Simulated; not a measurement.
# SnP: relaxation and set-up runs

Aim: relax SnP, then run the references that a scan would need.

Program: an electronic-structure code. Level of theory: DFT PBEsol, scalar-relativistic, plane waves, PAW. These are calculated values, not measurements.

## Step 1: The structure to begin with

It takes space group I4mm (No. 107, tetragonal). The conventional cell has a = 3.831 Å, b = 3.831 Å, c = 5.963 Å, α = 90.00°, β = 90.00°, γ = 90.00°. Around Sn (site symmetry 4mm) lie 5 P at 2.55 to 2.74 Å. Around P (site symmetry 4mm) lie 5 Sn at 2.55 to 2.74 Å.

Coordinates:

```xyz
2
Lattice="-1.9155 1.9155 2.9815 1.9155 -1.9155 2.9815 1.9155 1.9155 -2.9815" Properties=species:S:1:pos:R:3 pbc="T T T"
Sn    0.0000    0.0000    0.0000
P     0.0000    0.0000    2.5522
```

The structure comes from the Crystallography Open Database.

## Step 2: A first look at the start

Input file input.yaml:

```yaml
crystal:
  lattice:
    - [-1.9155, 1.9155, 2.9815]
    - [1.9155, -1.9155, 2.9815]
    - [1.9155, 1.9155, -2.9815]
  atoms:
    - { symbol: Sn, position: [0.0, 0.0, 0.0] }
    - { symbol: P, position: [0.428, 0.428, 0.0] }
basis:
  ecutwfc: 420
kpoints:
  mp_grid: { grid: [6, 6, 6] }
hamiltonian:
  xc: pbesol
scf:
  occupations: { method: gaussian, width: 0.1 }
output:
  forces: true
  stress: true
  eigenvalues: true
```

Started as:

```sh
> dft run input.yaml --threads 2 --pin off --max-ram 4096MiB --backend cpu --events-out ev --progress --plain --runs-dir out
```

Output (excerpt; [...] marks lines left out):

```text
Warning: RAYON_NUM_THREADS=2 ignored (pool sized by the plan → 2); use --threads N
[...]
Pseudopotentials: kind: paw
Pseudopotential: Sn, paw, valence charge 14, recommended cutoff 420 eV (normal), Sn.paw
Pseudopotential: P, paw, valence charge 5, recommended cutoff 420 eV (normal), P.paw
Functional definition: PBEsol
[...]
Crystal: 2 atoms, lattice volume = 43.758 Å³
Basis set: ecut = 420 eV, 869 PW (Γ), exchange–correlation on 54×54×54 points (8 copies of the dense FFT grid, shifted against one another)
Bands: 14, of which v1, the nominal top of the filled ones, is band 10 counted from 1 (9 counted from 0)
Symmetry: 8 space group operations
Space group: I4mm (ITA 107), of the structure as read, at distance tolerance 3.5e-5 Å
k-points: 30 of 216 (time reversal used)
[...]
SCF iter   1: F=—  HF=-6689.889223 eV  |F-HF|=—  |Δ(HF+E_count)|=         —  Δρ=4.26e-3  dr2=1.28e-2  ethr=1.77e-3  ⟨swp⟩=6.0  Hψ=2586  notcnv=0
[...]
SCF iter   6: F=-6689.883857 eV  HF=-6689.883857 eV  |F-HF|=1.82e-9  |Δ(HF+E_count)|=   9.72e-9  Δρ=5.56e-6  dr2=1.27e-8  ethr=5.26e-10  ⟨swp⟩=8.9  Hψ=2387  notcnv=0
[...]
SCF converged after 6 iterations
Free energy (F): -6689.883857 eV
[...]
E sigma→0 (E₀):  -6689.881751 eV
Entropy (-TS):   -0.004212 eV (-2.106 meV/atom)
Fermi energy:    9.894264 eV
[...]
--- Forces (eV/Å), atoms counted from 1 ---
  atom   1  Sn    -0.00000000     0.00000000    -0.37819833
  atom   2  P      0.00000000     0.00000000     0.37819980
[...]
--- Stress (GPa, compression-positive) ---
       -1.683223      -0.000000      -0.000000
       -0.000000      -1.683223      -0.000000
       -0.000000       0.000000       3.446732
  P = ⅓ Tr σ = 0.0268 GPa (0.268 kbar)
--- Band table (eV; the first three rows and the last of 30) ---
  k-point 0: bands = ["-11.5601", "-11.5483", "-11.5389", "-11.5244", "-11.5244", "-3.2855", "8.1099", "8.4978", "8.4978", "8.8275", "14.0903", "14.5198", "14.5198", "15.1771"]
[...]
```

It took 2.2 s on 2 threads of Arm Neoverse N1, shared host; peak memory 0.36 GiB.

From the probe: pressure 0.0 GPa, largest force 0.38 eV/Å, gap on this mesh none (metal). By this gap the next run takes a mesh of 16×16×16.

## Step 3: The relaxation

Edit input.yaml of step 2 so:

```diff
@@ -11,3 +11,3 @@
 kpoints:
-  mp_grid: { grid: [6, 6, 6] }
+  mp_grid: { grid: [16, 16, 16] }
 hamiltonian:
@@ -20 +20,6 @@
   eigenvalues: true
+relax:
+  adjacent_minimum: "off"
+  f_tol: 0.005
+  max_steps: 80
+  cell: { stress_tol: 0.05 }
```

Started as:

```sh
> dft run input.yaml --threads 2 --pin off --max-ram 4096MiB --backend cpu --events-out ev --progress --plain --runs-dir out
```

Output:

```text
Warning: RAYON_NUM_THREADS=2 ignored (pool sized by the plan → 2); use --threads N
Engine: dft, aarch64-unknown-linux-gnu
[... 4 set-up lines as earlier in the session ...]
  exchange = pbesol_x
  correlation = pbesol_c
Crystal: 2 atoms, lattice volume = 43.758 Å³
Basis set: ecut = 420 eV, 869 PW (Γ), exchange–correlation on 54×54×54 points (8 copies of the dense FFT grid, shifted against one another)
Bands: 14, of which v1, the nominal top of the filled ones, is band 10 counted from 1 (9 counted from 0)
[... 2 set-up lines as earlier in the session ...]
k-points: 349 of 4096 (time reversal used)
Non-local potential: Sn, projectors of the file, l = 0: 2, l = 1: 2, l = 2: 2, l = 3: 2
Non-local potential: P, projectors of the file, l = 0: 2, l = 1: 2, l = 2: 2
PAW form: soft (Blöchl's): semilocal exchange-correlation on the pseudo side does not see the compensation charge
PAW frozen core: Sn, regenerated for the run's functional, and the local potential with it (the file was generated under x = pbe(κ = 0.804, μ = 0.2195149727645171), c = pbe(β = 0.06672455060314922))
PAW frozen core: P, regenerated for the run's functional, and the local potential with it (the file was generated under x = pbe(κ = 0.804, μ = 0.2195149727645171), c = pbe(β = 0.06672455060314922))
PAW one-centre angular grid: Sn, 590 points (default); XC on 64 Gauss nodes
PAW one-centre angular grid: P, 110 points (default); XC on 64 Gauss nodes
Initial density: superposition of atomic densities (neutral atoms: chi_scale 0, normalization atom), corrected by the library's trained network
Initial wavefunctions: pseudopotential atomic-orbital guess
Functional: x = pbesol(κ = 0.804, μ = 0.12345679012345678), c = pbesol(β = 0.046)
SCF iter   1: F=—  HF=-6689.929318 eV  |F-HF|=—  |Δ(HF+E_count)|=         —  Δρ=4.42e-3  dr2=1.41e-2  ethr=1.77e-3  ⟨swp⟩=5.9  Hψ=30303  notcnv=0
preconditioner: auto → Kerker (q_TF=auto, 2.374 Å⁻¹)  [metal: Δε(μ)=0.011 eV  Ē_g=18.339 eV  σ=0.100 eV  W_gap=0.06  n_scr=14 (ndim 8)  ℏωp=24.5 eV  f_vac=0.000  D(μ)=0.56/eV (n_scr^D=0)]
SCF iter   2: F=—  HF=-6689.924872 eV  |F-HF|=—  |Δ(HF+E_count)|=   4.45e-3  Δρ=2.52e-3  dr2=4.23e-3  ethr=7.41e-5  ⟨swp⟩=1.9  Hψ=8254  notcnv=0  defer=9
SCF iter   3: F=—  HF=-6689.923643 eV  |F-HF|=—  |Δ(HF+E_count)|=   1.23e-3  Δρ=7.52e-4  dr2=1.45e-4  ethr=2.23e-5  ⟨swp⟩=2.4  Hψ=7898  notcnv=0  defer=9
SCF iter   4: F=—  HF=-6689.923566 eV  |F-HF|=—  |Δ(HF+E_count)|=   7.66e-5  Δρ=3.19e-4  dr2=3.12e-5  ethr=7.63e-7  ⟨swp⟩=2.2  Hψ=7713  notcnv=0  defer=9
SCF iter   5: F=—  HF=-6689.923568 eV  |F-HF|=—  |Δ(HF+E_count)|=   2.14e-6  Δρ=1.00e-4  dr2=4.07e-6  ethr=1.64e-7  ⟨swp⟩=2.0  Hψ=7766  notcnv=0  defer=9
SCF iter   6: F=—  HF=-6689.923567 eV  |F-HF|=—  |Δ(HF+E_count)|=   1.07e-6  Δρ=2.59e-5  dr2=3.36e-7  ethr=2.14e-8  ⟨swp⟩=2.2  Hψ=8072  notcnv=0  defer=9
SCF iter   7: F=-6689.923567 eV  HF=-6689.923567 eV  |F-HF|=6.28e-9  |Δ(HF+E_count)|=   4.92e-8  Δρ=4.43e-6  dr2=9.20e-9  ethr=5.26e-10  ⟨swp⟩=7.9  Hψ=25317  notcnv=0
SCF 1 converged in 7 iterations: F = -6689.923567 eV  dr2 = 9.20e-9
relax step   1: F+E_penalty+E_count = -6689.92356710 eV  Δ(F+E_penalty+E_count) = +0.000e0 eV  max|allowed force component| = 3.544e-1 eV/Å  Δτ_max = 0.0000 Å  P = +0.031 GPa  Ω = 43.758 Å³  (7 SCF iters, dr2 threshold 1.00e-7 eV, accepted)
Crystal: 2 atoms, lattice volume = 43.117 Å³
Basis set: ecut = 420 eV, 821 PW (Γ), exchange–correlation on 54×54×54 points (8 copies of the dense FFT grid, shifted against one another)
Initial density: handed on by an earlier stage of this run
Initial wavefunctions: those handed on with the density
iter 1 solved again at ethr=8.32e-6 eV; its pass at ethr=3.10e-3 eV (dr2=1.58e-3 eV) is discarded
SCF iter   1: F=—  HF=-6689.934587 eV  |F-HF|=—  |Δ(HF+E_count)|=         —  Δρ=2.12e-3  dr2=1.56e-3  ethr=8.32e-6  ⟨swp⟩=2.1  Hψ=37496  notcnv=0
preconditioner: auto → Kerker (q_TF=auto, 2.380 Å⁻¹)  [metal: Δε(μ)=0.009 eV  Ē_g=18.383 eV  σ=0.100 eV  W_gap=0.05  n_scr=14 (ndim 8)  ℏωp=24.6 eV  f_vac=0.000  D(μ)=0.56/eV (n_scr^D=0)]
SCF iter   2: F=—  HF=-6689.934323 eV  |F-HF|=—  |Δ(HF+E_count)|=   2.65e-4  Δρ=1.26e-3  dr2=6.04e-4  ethr=8.19e-6  ⟨swp⟩=1.1  Hψ=4940  notcnv=0
SCF iter   3: F=—  HF=-6689.934177 eV  |F-HF|=—  |Δ(HF+E_count)|=   1.46e-4  Δρ=1.47e-4  dr2=1.12e-5  ethr=3.18e-6  ⟨swp⟩=2.1  Hψ=5952  notcnv=0
SCF iter   4: F=—  HF=-6689.934177 eV  |F-HF|=—  |Δ(HF+E_count)|=   2.66e-7  Δρ=5.12e-5  dr2=1.15e-6  ethr=5.88e-8  ⟨swp⟩=2.7  Hψ=8634  notcnv=0
SCF iter   5: F=-6689.934177 eV  HF=-6689.934177 eV  |F-HF|=1.58e-9  |Δ(HF+E_count)|=   9.20e-8  Δρ=1.26e-5  dr2=7.65e-8  ethr=1.05e-9  ⟨swp⟩=7.4  Hψ=25678  notcnv=0
SCF 2 converged in 5 iterations: F = -6689.934177 eV  dr2 = 7.65e-8
relax step   2: F+E_penalty+E_count = -6689.93417705 eV  Δ(F+E_penalty+E_count) = -1.061e-2 eV  max|allowed force component| = 1.631e-2 eV/Å  Δτ_max = 0.0344 Å  P = +0.472 GPa  Ω = 43.117 Å³  energy of the carried Pulay correction = +1.840e-4 eV  (5 SCF iters, dr2 threshold 2.00e-7 eV, accepted)
Crystal: 2 atoms, lattice volume = 43.397 Å³
Basis set: ecut = 420 eV, 853 PW (Γ), exchange–correlation on 54×54×54 points (8 copies of the dense FFT grid, shifted against one another)
iter 1 solved again at ethr=2.79e-7 eV; its pass at ethr=3.10e-3 eV (dr2=5.31e-5 eV) is discarded
SCF iter   1: F=—  HF=-6689.934681 eV  |F-HF|=—  |Δ(HF+E_count)|=         —  Δρ=3.43e-4  dr2=7.40e-5  ethr=2.79e-7  ⟨swp⟩=3.4  Hψ=35936  notcnv=0
preconditioner: auto → Kerker (q_TF=auto, 2.377 Å⁻¹)  [metal: Δε(μ)=0.012 eV  Ē_g=18.365 eV  σ=0.100 eV  W_gap=0.07  n_scr=14 (ndim 8)  ℏωp=24.6 eV  f_vac=0.000  D(μ)=0.57/eV (n_scr^D=0)]
SCF iter   2: F=—  HF=-6689.934667 eV  |F-HF|=—  |Δ(HF+E_count)|=   1.47e-5  Δρ=2.09e-4  dr2=2.71e-5  ethr=2.79e-7  ⟨swp⟩=1.0  Hψ=4886  notcnv=0
SCF iter   3: F=—  HF=-6689.934660 eV  |F-HF|=—  |Δ(HF+E_count)|=   7.09e-6  Δρ=4.00e-5  dr2=1.02e-6  ethr=1.43e-7  ⟨swp⟩=2.2  Hψ=6122  notcnv=0
SCF iter   4: F=-6689.934659 eV  HF=-6689.934659 eV  |F-HF|=1.96e-8  |Δ(HF+E_count)|=   3.95e-8  Δρ=1.13e-5  dr2=7.78e-8  ethr=1.05e-9  ⟨swp⟩=7.5  Hψ=24123  notcnv=0
SCF 3 converged in 4 iterations: F = -6689.934659 eV  dr2 = 7.78e-8
relax step   3: F+E_penalty+E_count = -6689.93465947 eV  Δ(F+E_penalty+E_count) = -4.824e-4 eV  max|allowed force component| = 4.181e-3 eV/Å  Δτ_max = 0.0004 Å  P = -0.093 GPa  Ω = 43.397 Å³  energy of the carried Pulay correction = +1.032e-4 eV  (4 SCF iters, dr2 threshold 2.00e-7 eV, accepted)
Crystal: 2 atoms, lattice volume = 43.345 Å³
iter 1 solved again at ethr=5.16e-9 eV; its pass at ethr=3.10e-3 eV (dr2=9.80e-7 eV) is discarded
SCF iter   1: F=—  HF=-6689.934690 eV  |F-HF|=—  |Δ(HF+E_count)|=         —  Δρ=4.65e-5  dr2=1.31e-6  ethr=5.16e-9  ⟨swp⟩=3.1  Hψ=35170  notcnv=0
preconditioner: auto → Kerker (q_TF=auto, 2.378 Å⁻¹)  [metal: Δε(μ)=0.012 eV  Ē_g=18.369 eV  σ=0.100 eV  W_gap=0.07  n_scr=14 (ndim 8)  ℏωp=24.6 eV  f_vac=0.000  D(μ)=0.57/eV (n_scr^D=0)]
SCF iter   2: F=—  HF=-6689.934690 eV  |F-HF|=—  |Δ(HF+E_count)|=   2.82e-7  Δρ=2.69e-5  dr2=3.73e-7  ethr=5.16e-9  ⟨swp⟩=1.0  Hψ=4918  notcnv=0
SCF iter   3: F=-6689.934690 eV  HF=-6689.934690 eV  |F-HF|=1.32e-9  |Δ(HF+E_count)|=   6.39e-8  Δρ=5.27e-6  dr2=1.11e-8  ethr=1.14e-10  ⟨swp⟩=5.0  Hψ=25148  notcnv=0
SCF 4 converged in 3 iterations: F = -6689.934690 eV  dr2 = 1.11e-8
relax step   4: F+E_penalty+E_count = -6689.93468957 eV  Δ(F+E_penalty+E_count) = -3.010e-5 eV  max|allowed force component| = 2.739e-4 eV/Å  Δτ_max = 0.0000 Å  P = -0.000 GPa  Ω = 43.345 Å³  energy of the carried Pulay correction = +1.183e-4 eV  (3 SCF iters, dr2 threshold 2.17e-8 eV, accepted)
Initial wavefunctions: pseudopotential atomic-orbital guess (no wavefunctions were taken with the density)
iter 1 solved again at ethr=5.25e-7 eV; its pass at ethr=3.10e-3 eV (dr2=9.98e-5 eV) is discarded
SCF iter   1: F=—  HF=-6689.934575 eV  |F-HF|=—  |Δ(HF+E_count)|=         —  Δρ=1.07e-5  dr2=1.54e-8  ethr=5.25e-7  ⟨swp⟩=3.2  Hψ=43164  notcnv=0
eigensolver tolerance schedule: the retry pair's looser diagonalisation over-reported the residual by 6461.59 of it (diagonalisation noise at an unbounded share of the residual, at the tolerance the schedule requests for it); recorded, not acted on — ethr = c·dr2/N_el stays at c = 1.0e-1
SCF iter   2: F=—  HF=-6689.934575 eV  |F-HF|=—  |Δ(HF+E_count)|=   1.50e-7  Δρ=6.57e-6  dr2=6.96e-9  ethr=8.12e-11  ⟨swp⟩=4.1  Hψ=11830  notcnv=0
SCF iter   3: F=—  HF=-6689.934575 eV  |F-HF|=—  |Δ(HF+E_count)|=   6.23e-9  Δρ=3.49e-6  dr2=2.83e-9  ethr=3.67e-11  ⟨swp⟩=2.0  Hψ=8515  notcnv=0
SCF iter   4: F=—  HF=-6689.934575 eV  |F-HF|=—  |Δ(HF+E_count)|=   2.02e-9  Δρ=1.80e-6  dr2=6.84e-10  ethr=1.49e-11  ⟨swp⟩=2.0  Hψ=7011  notcnv=0
SCF iter   5: F=—  HF=-6689.934575 eV  |F-HF|=—  |Δ(HF+E_count)|=  2.43e-10  Δρ=7.67e-7  dr2=1.78e-10  ethr=3.60e-12  ⟨swp⟩=2.0  Hψ=8347  notcnv=0
SCF iter   6: F=—  HF=-6689.934575 eV  |F-HF|=—  |Δ(HF+E_count)|=  8.37e-11  Δρ=4.30e-7  dr2=4.66e-11  ethr=1.00e-12  ⟨swp⟩=2.7  Hψ=8355  notcnv=0
SCF iter   7: F=-6689.934575 eV  HF=-6689.934575 eV  |F-HF|=1.00e-11  |Δ(HF+E_count)|=  2.91e-11  Δρ=1.92e-7  dr2=8.56e-12  ethr=1.00e-12  ⟨swp⟩=6.9  Hψ=23669  notcnv=0
SCF 5 converged in 7 iterations: F = -6689.934575 eV  dr2 = 8.56e-12
relax step   5: F+E_penalty+E_count = -6689.93457474 eV  Δ(F+E_penalty+E_count) = +1.148e-4 eV  max|allowed force component| = 2.222e-4 eV/Å  Δτ_max = 0.0000 Å  P = -0.002 GPa  Ω = 43.345 Å³  stress off target by 3.30e-3 GPa  SCF on the basis re-selected at this cell (its energy is not comparable with the rows above)  (7 SCF iters)
basis re-selected at this cell: Δ(F+E_penalty+E_count) = +1.148e-4 eV, ΔP = -0.002 GPa vs the last step (what re-selecting the basis moved, of the pressure what is left beyond the Pulay correction that the steps carried, after the strain that the cell walked since its last selection, with what the two solves' SCF thresholds leave and, on support functions, any second-order correction that the steps lacked; it is no measure of the basis error at this ecutwfc). This SCF's stress stands 3.30e-3 GPa from its target on what of the cell is left free (relax.cell.stress_tol is 5.00e-2 GPa) and its largest allowed force component is 2.22e-4 eV/Å (relax.f_tol is 5.00e-3 eV/Å): within both
SCF converged after 7 iterations
Free energy (F): -6689.934575 eV
Harris-Foulkes:  -6689.934575 eV  (|F-HF|=1.00e-11)
Internal energy: -6689.931723 eV  (E = F + TS)
E sigma→0 (E₀):  -6689.933149 eV
Entropy (-TS):   -0.002852 eV (-1.426 meV/atom)
Fermi energy:    10.080772 eV
--- Per-component energies (eV) ---
  E_band       = -72.884491
  E_kinetic    = 257.207411
  E_local      = -971.764839  (includes V_loc(G=0)·N_el)
  E_nonlocal   = 3.908600
  E_hartree    = 579.564148
  E_xc         = -440.269175
  E_vxc        = -157.729983  (∫ρ·V_xc dr)
  E_paw        = -4620.094387  (= ΣΔE_a)
  E_vpaw       = -363.633853  (= ΣTr[D̂ρ^β])
  E_aug_tail   = 0.000002  (compensation charges beyond the density's cutoff)
  E_ewald      = -1498.814420
  E_core_change = 0.330936  (= ΣΔE_core)
  E_smearing   = -0.002852  (= −TS)
  E_closure    = 0.000000  (closes the sum)
  Σ components = -6689.934575   (vs F -6689.934575, Δ=0.00e0)
--- Forces (eV/Å), atoms counted from 1 ---
  atom   1  Sn    -0.00000000     0.00000000     0.00022216
  atom   2  P      0.00000000    -0.00000000    -0.00022216
  max |Σ_I F_I| component: 8.44e-10 eV/Å
--- Stress (GPa, compression-positive) ---
       -0.003297       0.000000      -0.000000
        0.000000      -0.003297       0.000000
       -0.000000      -0.000000       0.000198
  P = ⅓ Tr σ = -0.0021 GPa (-0.021 kbar)
--- Band table (eV; the first three rows and the last of 349) ---
  k-point 0: bands = ["-11.4326", "-11.4250", "-11.4183", "-11.4018", "-11.4018", "-3.1920", "8.2921", "8.5511", "8.5511", "9.1022", "14.2355", "14.9565", "14.9565", "15.2841"]
  k-point 1: bands = ["-11.4318", "-11.4225", "-11.4199", "-11.4026", "-11.4006", "-3.1195", "7.2981", "8.4083", "8.9707", "9.6763", "14.0752", "14.6693", "14.9728", "15.5122"]
  k-point 2: bands = ["-11.4309", "-11.4233", "-11.4155", "-11.4048", "-11.3971", "-2.9025", "6.3371", "8.0372", "8.6193", "10.9512", "13.5142", "14.1335", "14.3996", "15.9118"]
  k-point 348: bands = ["-11.4769", "-11.4385", "-11.4060", "-11.3646", "-11.3646", "-0.6744", "3.0534", "6.4468", "6.8078", "6.8078", "12.7344", "18.1426", "18.1426", "18.2393"]
--- Relaxed structure (4 steps of the walk, 4 accepted, 1 SCFs on fresh bases) ---
  F+E_penalty+E_count = -6689.93457474 eV   max|allowed force component| = 2.222e-4 eV/Å   (the final SCF, on the basis selected at the relaxed cell)
  cell:  # Å, volume = 43.3450 Å³
    - [-1.910499434151635, 1.910499434151635, 2.9688320438407616]
    - [1.910499434151635, -1.910499434151635, 2.9688320438407616]
    - [1.910499434151635, 1.910499434151635, -2.9688320438407616]
  atoms:
    - { symbol: Sn, position: [-0.005827976642212756, -0.005827976642212756, -3.0644477517404033e-34] }
    - { symbol: P, position: [0.43382797664221273, 0.43382797664221273, 8.905249046519958e-34] }
```

Run time: 2 min. Hardware: 2 threads of Arm Neoverse N1, shared host; peak memory 0.61 GiB.

Step by step:

```
step  E - E(step 1) (eV/cell)  largest force component (eV/Å)  pressure (GPa)  volume (Å³)
   1                   0.0000                          0.3544            0.03        43.76
   2                  -0.0106                          0.0163            0.47        43.12
   3                  -0.0111                          0.0042           -0.09        43.40
   4                  -0.0111                          0.0003            0.00        43.35
   5                  -0.0110                          0.0002            0.00        43.35
```

Step 1 is the start. Step 5 repeats the geometry before it on a plane-wave basis chosen anew for that cell, so its energy need not be comparable with the rows above.

Lengths and angles in the start's conventional setting:

|  | before | after | change |
| --- | --- | --- | --- |
| a (Å) | 3.831 | 3.821 | -0.3 % |
| b (Å) | 3.831 | 3.821 | -0.3 % |
| c (Å) | 5.963 | 5.938 | -0.4 % |
| volume (Å³/atom) | 21.88 | 21.67 | -0.9 % |
| shortest distance (Å) | 2.552 | 2.611 | +2.3 % |
| space group (0.01 Å) | I4mm | I4mm | same |

The run keeps the 8 symmetry operations of the start, so it could not have lowered the symmetry.

(Continued in part 2 of 2.)
